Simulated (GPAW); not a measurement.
Runs of GPAW 26.7.0 on BaTiO3. It takes space group P4mm (No. 99, tetragonal). Conventional cell: a = 4.000 Å, b = 4.000 Å, c = 4.018 Å, α = 90.00°, β = 90.00°, γ = 90.00°. Ba (site symmetry 4mm) has 12 O at 2.79 to 2.88 Å as nearest neighbours. Ti (site symmetry 4mm) has 6 O at 1.89 to 2.13 Å as nearest neighbours. O (site symmetry 2mm) is surrounded by 2 Ti at 2.00 Å. O (site symmetry 4mm) is surrounded by 2 Ti at 1.89 to 2.13 Å. 

```tsv
task	level	potentials or basis	spin	cell	k mesh	band path	band points	spin axis theta (degrees)	spin axis phi (degrees)	optimizer	gap on the mesh (eV)	pressure (GPa)	relaxed volume (Å³/atom)	largest force (eV/Å)
band structure	BP86	PAW data sets generated in the run's folder for this functional, pw	SOC, no magnetisation	as given	4 × 4 × 4	GXMGZRAZ,XR,MA	100	90	45	-	1.80	(c)	-	0.29
relaxation of cell and atoms	PW91+D4	PAW data sets generated in the run's folder for this functional, pw	off	relaxed	4 × 4 × 4	-	-	-	-	BFGS	1.83	-0.1	(a)	0.02
band structure	MS2	GPAW PAW data sets (gpaw-data 1.2.1), pw	SOC, no magnetisation	as given	4 × 4 × 4	GXMGZRAZ,XR,MA	100	0	0	-	2.14	0.0	-	0.22
relaxation of cell and atoms	OLYP	PAW data sets generated in the run's folder for this functional, pw	off	relaxed to 5 GPa	4 × 4 × 4	-	-	-	-	BFGS	1.89	5.0	-	0.01
relaxation of cell and atoms	RPBE+D3	the program's PAW data sets (release 1.2.1) made for this functional, pw	off	relaxed	4 × 4 × 4	-	-	-	-	FIRE	1.83	0.0	13.59	0.02
single point	PBE	GPAW PAW data sets (gpaw-data 1.2.1), pw	off	atoms moved at random, drawn with an rms of 0.05 Å	7 × 7 × 7	-	-	-	-	-	1.92	4.3	-	0.56
relaxation of cell and atoms	BLYP+D3(BJ)	PAW data sets generated in the run's folder for this functional, pw	off	relaxed	4 × 4 × 4	-	-	-	-	FIRE	(b)	0.0	(d)	-
band structure	PBE	PAW data sets generated in the run's folder for this functional, pw	off	as given	4 × 4 × 4	GXMGZRAZ,XR,MA	80	-	-	-	1.80	3.8	-	0.28
```

Alike in all rows: cutoff (eV) 800; smearing fermi-dirac 0.05 eV.

Fill in the values left out.

(a) 13.12; (b) 1.85; (c) 3.7; (d) 13.16.

Caveats: spin-orbit coupling is left out, which moves the levels of the heavy elements (some runs); the real-space grid changes only in steps as the cell moves (some runs); spin-orbit coupling was added after a scalar SCF, so levels and gaps hold it while energy, forces, pressure and moments don't (some runs); this program's spin-orbit splittings come out too wide for heavy elements (some runs); the PAW data sets were made with another functional, which shifts forces and pressure a little (some runs); an odd mesh through Γ misses points on the zone boundary, where band edges often lie (some runs).

A k mesh can miss the band edges, and rows without SOC leave out spin-orbit coupling on Ba.

Cost: 8 timed runs behind this (inputs of 5 atoms) took 2.9 to 21 min of wall time each (median 9.2 min), on one thread of Arm Neoverse V1. For example: PBE band structure, 2.9 min; BP86 band structure, 3.5 min; PW91+D4 cell relaxation, 9 min; MS2 band structure, 9.5 min; RPBE+D3 cell relaxation, 17 min; BLYP+D3(BJ) cell relaxation, 21 min. This isn't a like-for-like benchmark. The hosts were shared with other jobs.
